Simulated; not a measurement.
**Equilibrium volume of Sr by functional**

```
Sr
1.0
     4.31000    0.00000    0.00000
    -2.15500    3.73257    0.00000
     0.00000    0.00000    7.05000
Sr
2
Direct
  0.33333 0.66667 0.25000
  0.66667 0.33333 0.75000
```

The cell is COD entry 1540836, as deposited and not checked against the literature; nothing was relaxed.

All-electron LAPW, scalar-relativistic.

Settings: a Γ-centred 10×10×5 k mesh, Fermi–Dirac smearing of 0.08 eV, basis error target 1 meV/atom, no spin polarisation.

With PBE, a Birch–Murnaghan fit over five volumes gives V0 = 55.30 Å³/atom, B0 = 11.6 GPa and B0′ = 3.01. At the listed cell (56.71 Å³/atom) the functionals give these pressures:

```tsv
functional	P (GPa)
PBE	-0.28
LDA	-1.55
PBEsol	-0.85
r²SCAN	0.11
```

Question: Taking the stiffness at this cell, B = B0 + B0′P = 10.7 GPa, to hold for all functionals, estimate each one's zero-pressure volume for this shape.

Answer: Murnaghan's form from the cell, V0 = V (1 − B0′P/B)^(−1/B0′), gives PBEsol 52.82, r²SCAN 57.30 Å³/atom, against 55.30 for PBE; in length, PBEsol -1.5 %, r²SCAN +1.2 % from PBE. Each functional's own stiffness differs, by 20 to 30 % at times, and the shifts of volume are uncertain by as much. LDA lies too far from zero pressure for this estimate.

Cost: 8 timed runs behind this (inputs of 2 atoms) took 3.5 to 9.5 s of wall time each (median 5.4 s), on one thread (processor not recorded). Launch command of the longest: `dft run input.yaml --threads 1 --pin off --max-ram 2048MiB --backend cpu --events-out ev --progress --plain --runs-dir out`. The program was a development build.
